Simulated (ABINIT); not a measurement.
Crystal: ScAs.

```
CELL_PARAMETERS angstrom
0.00000 2.73200 2.73200
2.73200 0.00000 2.73200
2.73200 2.73200 0.00000
ATOMIC_POSITIONS crystal
As 0.50000 0.50000 0.50000
Sc 0.00000 0.00000 0.00000
```

Base run:

| Property | Result |
| --- | --- |
| Program | ABINIT 10.8.3 (patched build) |
| Functional | PBEsol |
| Potentials or basis | JTH PAW PBE v2.0 |
| Cutoff | 408 eV |
| k mesh | 8 × 8 × 8 |
| Occupations | fermi-dirac, width 0.05 eV |
| Spin | no spin polarisation |

Its results: band gap on the k mesh none (metal or under the smearing width); pressure -2.5 GPa.

Q: The run is repeated on the same cell with these changes: functional from PBEsol to PW91. What comes out?

A: Band gap on the k mesh none (metal or under the smearing width); pressure 0.7 GPa.

PW91 binds less tightly than PBEsol, so the same cell stands under more pressure.

Caveats: the PAW data sets were made with another functional, which shifts forces and pressure a little.

Wall-clock times with 2 atoms in the input: PW91 band structure, 72 s on one thread of Arm Neoverse V1; PBEsol band structure, 1.7 min on one thread of Arm Neoverse N1. Launch command: `abinit run.abi > log 2>&1`. Each time covers all that its run computed. The hosts were shared with other jobs.
